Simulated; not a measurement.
**Magnetic states of Sc$_{2}$MnS$_{4}$**

```
Sc Mn S
1.0
     0.00000    5.30300    5.30300
     5.30300    0.00000    5.30300
     5.30300    5.30300    0.00000
Sc Mn S
4 2 8
Direct
  0.12500 0.12500 0.12500
  0.62500 0.12500 0.12500
  0.12500 0.12500 0.62500
  0.12500 0.62500 0.12500
  0.75000 0.75000 0.75000
  0.50000 0.50000 0.50000
  0.88237 0.88237 0.88237
  0.89711 0.36763 0.36763
  0.88237 0.88237 0.35289
  0.36763 0.89711 0.36763
  0.35289 0.88237 0.88237
  0.36763 0.36763 0.36763
  0.88237 0.35289 0.88237
  0.36763 0.36763 0.89711
```

All energies were calculated with an electronic-structure code (PBE; 420 eV; 5×5×5 Γ-centred mesh; fermi-dirac occupations of width 0.050 eV). The atoms are fixed and numbered as listed; spin is collinear, without spin-orbit coupling.

Different starts of the self-consistent cycle ended in different solutions. Their moments in μB:

```tsv
state	Mn5	Mn6	other atoms together	size of the net moment a cell
A	4.10	-4.10	0.00	0.00
B	0.00	0.00	0.00	0.00
C	4.10	4.10	0.48	10.00
```

Site moments are taken in small spheres that don't touch (radius about 0.4 of the atom's shortest bond), so those of the magnetic atoms read low, and they needn't add up to the net moment. State B was run without spin polarisation.

What is the order in energy at zero smearing?

State A (antiparallel, compensated) comes first by a margin too small to trust; C (parallel moments) lies 0.6 meV above it, B (without moments) lies 419 meV above it, all counted an atom of the cell. The two lowest differ by only 4.4 meV for each atom with a column above, which mesh or functional could overturn.

How much does the cell gain by forming moments?

419 meV an atom of the cell, or 2931 meV for each Mn atom, against state B, which has none. A run without spin would miss this and give wrong energies and forces. That state isn't the paramagnet, which keeps its moments, so this is no ordering energy.

The cell is that of a Crystallography Open Database entry, unchanged.

Caveats: only orders that fit this cell and collinear spins were tried, so the true order may need a larger cell or canted moments; atoms and cell are not relaxed, and each state would relax in its own way; semilocal functionals without U often misplace the states of 3d oxides, halides and chalcogenides; the k mesh is coarse, so differences of a few meV are uncertain where a state is a metal; one start a pattern, so a lower state of the same pattern may exist.
